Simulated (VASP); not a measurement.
Input of a VASP 6.6.1 run:

Contents of INCAR:

```
PREC = Accurate
ENCUT = 520
EDIFF = 1E-6
ISMEAR = 0
SIGMA = 0.1
LREAL = F
LASPH = T
NELM = 100
ALGO = Normal
ISIF = 2
LWAVE = F
LCHARG = F
GGA = PS
NBANDS = 16
```

Contents of KPOINTS:

```
Automatic mesh
0
Gamma
  6 6 4
```

Contents of POSCAR:

```
BAs
1.0
    3.3909340058      0.0000000000      0.0000000000
   -1.6954670029      2.9366349916      0.0000000000
    0.0000000000      0.0000000000      5.6095460000
B As
2 2
Direct
    0.3333333300      0.6666666700      0.3746760000
    0.6666666700      0.3333333300      0.8746760000
    0.3333333300      0.6666666700      0.0003230000
    0.6666666700      0.3333333300      0.5003230000
```

Potentials or basis: VASP PAW PBE potentials, release 64 (B, As).

The run is started by

```sh
$ cat potpaw_PBE.64/B/POTCAR potpaw_PBE.64/As/POTCAR > POTCAR
$ mpirun -np 1 vasp_std > vasp.out
```

(1) Predict the band gap on the k mesh.

(2) Estimate the pressure.

Results:

(1) 1.04 eV, indirect (least direct gap 1.99 eV).

(2) -3.4 GPa.

Caveat: the PAW data sets were made with another functional, which shifts forces and pressure a little.

Time and hardware: the PBEsol single point behind this (4 atoms in its input) took 12 s of wall time on one MPI rank of AMD EPYC 9R45 (Zen 5). The host was shared with other jobs, which can slow a run.
